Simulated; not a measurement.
The system is NbAs.

```
Nb As
1.0
    -1.72585    1.72585    5.84000
     1.72585   -1.72585    5.84000
     1.72585    1.72585   -5.84000
Nb As
2 2
Direct
  0.50000 0.00000 0.50000
  0.75000 0.75000 0.00000
  0.91600 0.41600 0.50000
  0.16600 0.16600 0.00000
```

Base run:

- Program: an electronic-structure code
- Functional: PBEsol
- Potentials or basis: all-electron LAPW, scalar-relativistic
- Cutoff: 267 eV (chosen from the basis error)
- Basis error allowed: 0.001 eV/atom
- k mesh: 11 × 11 × 11
- Occupations: fermi-dirac, width 0.05 eV
- Spin: no spin polarisation

Its results: pressure -2.3 GPa; largest force 0.288 eV/Å.

Problem. After a change of settings the same cell gave: pressure -5.5 GPa; largest force 0.275 eV/Å. Which change was it?
A. basis error allowed from 0.001 eV/atom to 0.002 eV/atom
B. functional from PBEsol to r2SCAN; basis error allowed from 0.001 eV/atom to 0.002 eV/atom
C. functional from PBEsol to LDA; basis error allowed from 0.001 eV/atom to 0.002 eV/atom
D. functional from PBEsol to PBE; basis error allowed from 0.001 eV/atom to 0.002 eV/atom

Solution. C.

The runs don't all hold the same shells in valence.

Run times: 5 timed runs behind this (inputs of 4 atoms) took 68 s to 3.8 min of wall time each (median 3.3 min), on 2 threads of Intel Xeon 6975P-C (Granite Rapids) or Intel Xeon at 2.5 GHz (Skylake/Cascade Lake). The hosts were shared with other jobs. The program was a development build.
